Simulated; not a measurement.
A relaxation computed with an electronic-structure code, from input to last step.

```yaml
crystal:
  lattice:
    - [4.177650783, 0.0, 0.0]
    - [-2.0888253915, 3.6179517063, 0.0]
    - [0.0, 0.0, 6.5858895121]
  atoms:
    - { symbol: Mg, position: [0.0, 0.0, 0.0] }
    - { symbol: Mg, position: [0.3333333333, 0.6666666667, 0.6420841726] }
    - { symbol: Mg, position: [0.6666666667, 0.3333333333, 0.3579158274] }
    - { symbol: As, position: [0.3333333333, 0.6666666667, 0.2314782602] }
    - { symbol: As, position: [0.6666666667, 0.3333333333, 0.7685217398] }
basis:
  ecutwfc: 500
kpoints:
  mp_grid: { grid: [9, 9, 4] }
hamiltonian:
  xc: r2scan
scf:
  occupations: { method: gaussian, width: 0.02 }
output:
  forces: true
  stress: true
  eigenvalues: true
relax:
  adjacent_minimum: "off"
  f_tol: 0.01
  max_steps: 30
  cell: { stress_tol: 0.1, fix: [volume] }
```

```bash
dft run input.yaml --threads 1 --pin off --max-ram 2560MiB --backend cpu --events-out ev --progress --plain --runs-dir out
```

These are results of DFT r2SCAN, scalar-relativistic, plane waves, PAW, not measurements.

The volume is held at 0.94 times that of the relaxed cell.

Of 4 frames 3 are shown, positions in Å and forces in eV/Å; the SCF threshold varies from step to step. Steps run on the plane waves of an earlier cell, with a Pulay correction in the pressure. The basis is chosen afresh for the last frame, the zero of the energies, and at times for earlier ones too; energy and pressure step there, also at an unchanged geometry.

```xyz
5
Lattice="4.1777 0.0000 0.0000 -2.0888 3.6180 0.0000 0.0000 0.0000 6.5859" Properties=species:S:1:pos:R:3:forces:R:3 pbc="T T T" step=1 free_energy_over_end_meV_per_atom=0.23 pressure_GPa=4.19
Mg    0.0000    0.0000    0.0000    0.0000    0.0000    0.0000
Mg    0.0000    2.4120    4.2287    0.0000    0.0000   -0.0168
Mg    2.0888    1.2060    2.3572    0.0000    0.0000    0.0168
As    0.0000    2.4120    1.5245    0.0000    0.0000   -0.0820
As    2.0888    1.2060    5.0614    0.0000    0.0000    0.0820
5
Lattice="4.1873 0.0000 0.0000 -2.0937 3.6263 0.0000 0.0000 0.0000 6.5554" Properties=species:S:1:pos:R:3:forces:R:3 pbc="T T T" step=2 free_energy_over_end_meV_per_atom=0.12 pressure_GPa=4.01
Mg    0.0000    0.0000    0.0000    0.0000    0.0000    0.0000
Mg    0.0000    2.4176    4.2143    0.0000    0.0000   -0.0330
Mg    2.0937    1.2088    2.3411    0.0000    0.0000    0.0330
As    0.0000    2.4176    1.5013    0.0000    0.0000    0.0548
As    2.0937    1.2088    5.0541    0.0000    0.0000   -0.0548
5
Lattice="4.1826 0.0000 0.0000 -2.0913 3.6223 0.0000 0.0000 0.0000 6.5702" Properties=species:S:1:pos:R:3:forces:R:3 pbc="T T T" step=4 free_energy_over_end_meV_per_atom=0.00 pressure_GPa=4.07
Mg    0.0000    0.0000    0.0000    0.0000    0.0000    0.0000
Mg    0.0000    2.4148    4.2185    0.0000    0.0000   -0.0086
Mg    2.0913    1.2074    2.3517    0.0000    0.0000    0.0086
As    0.0000    2.4148    1.5106    0.0000    0.0000    0.0043
As    2.0913    1.2074    5.0596    0.0000    0.0000   -0.0043
```

Time: 45 s on 1 thread of Intel(R) Xeon(R) Platinum 8488C (Sapphire Rapids) (shared host), peak memory 0.72 GiB.